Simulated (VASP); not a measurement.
# How much does the functional matter? Optical spectrum of independent particles, compounds in the rock-salt structure

VASP 6.6.1; each system has one starting cell and one k mesh. ENCUT: 290 to 580 eV.

LDA runs on LDA potentials, the others on PBE ones.

ε at zero frequency, electronic:

| System | k mesh | LDA | PBE | PBEsol | r2SCAN |
|---|---|---|---|---|---|
| LiH | 8 × 8 × 8 | 4.96 | 4.40 | 4.75 | 3.76 |
| BaO | 10 × 10 × 10 | 4.61 | 4.46 | 4.58 | 4.03 |
| LiF | 8 × 8 × 8 | 2.11 | 2.05 | 2.08 | 1.93 |
| BaS | 8 × 8 × 8 | 5.64 | 5.31 | 5.51 | 4.74 |
| LiCl | 8 × 8 × 8 | ? | 3.25 | 3.32 | 3.00 |
| KCl | 12 × 12 × 12 | 2.66 | 2.55 | 2.59 | 2.41 |
| LiBr | 10 × 10 × 10 | 3.87 | 3.72 | 3.81 | 3.36 |
| KBr | 8 × 8 × 8 | 2.92 | 2.79 | 2.84 | 2.61 |
| AgBr | 10 × 10 × 10 | 6.71 | 6.22 | 6.52 | 5.29 |
| KI | 8 × 8 × 8 | 3.32 | 3.17 | 3.24 | 2.94 |

What does LDA give for LiCl?

Answer: 3.38.

Refractive index at 1064 nm:

| System | k mesh | LDA | PBE | PBEsol | r2SCAN |
|---|---|---|---|---|---|
| LiH | 8 × 8 × 8 | 2.29 | 2.15 | 2.24 | 1.97 |
| BaO | 10 × 10 × 10 | 2.19 | 2.15 | 2.18 | 2.03 |
| LiF | 8 × 8 × 8 | 1.45 | 1.43 | 1.44 | 1.39 |
| BaS | 8 × 8 × 8 | 2.44 | 2.36 | 2.41 | 2.21 |
| LiCl | 8 × 8 × 8 | 1.85 | 1.81 | 1.83 | 1.74 |
| KCl | 12 × 12 × 12 | 1.64 | 1.60 | 1.62 | 1.56 |
| LiBr | 10 × 10 × 10 | 1.98 | 1.94 | 1.97 | 1.84 |
| KBr | 8 × 8 × 8 | 1.72 | 1.68 | 1.70 | 1.62 |
| AgBr | 10 × 10 × 10 | 2.67 | 2.55 | 2.62 | 2.34 |
| KI | 8 × 8 × 8 | 1.84 | 1.80 | 1.82 | 1.73 |

LDA above PBE for every system; PBEsol above PBE for every system; r2SCAN below PBE for every system.

Limits: The pull between electron and hole is left out; the onset follows the functional's gap, which semilocal functionals make too small; the meshes are coarse for spectra: peaks stand apart that denser ones merge, and ε at zero frequency can come out too high, most of all with small gaps; spin-orbit coupling is left out, which matters most with heavy elements.

## Input for KI under PBE

INCAR:
```
PREC = Accurate ; ENCUT = 300
ISMEAR = 0 ; SIGMA = 0.02
EDIFF = 1E-7 ; LASPH = True
KPAR = 4 ; LWAVE = True
LCHARG = False ; LOPTICS = True
ALGO = Normal ; NBANDS = 24
NEDOS = 2000 ; CSHIFT = 0.1
GGA = PE
```

KPOINTS:
```
k-points
0
Gamma
  8 8 8
```

POSCAR:
```
KI
1.0
    0.0000000000      3.5327750000      3.5327750000
    3.5327750000      0.0000000000      3.5327750000
    3.5327750000      3.5327750000      0.0000000000
I K
1 1
Direct
    0.5000000000      0.5000000000      0.5000000000
    0.0000000000      0.0000000000      0.0000000000
```

Commands:
```
cat potpaw_PBE.64/I/POTCAR potpaw_PBE.64/K_sv/POTCAR > POTCAR
mpirun -np 4 vasp_std > vasp.out
```

Run times: 40 timed runs behind this (inputs of 2 atoms) took 2.5 to 54 s of wall time each (median 8.1 s), on 4 MPI ranks of various AMD EPYC and Intel Xeon processors. The hosts were shared with other jobs, which can slow a run.
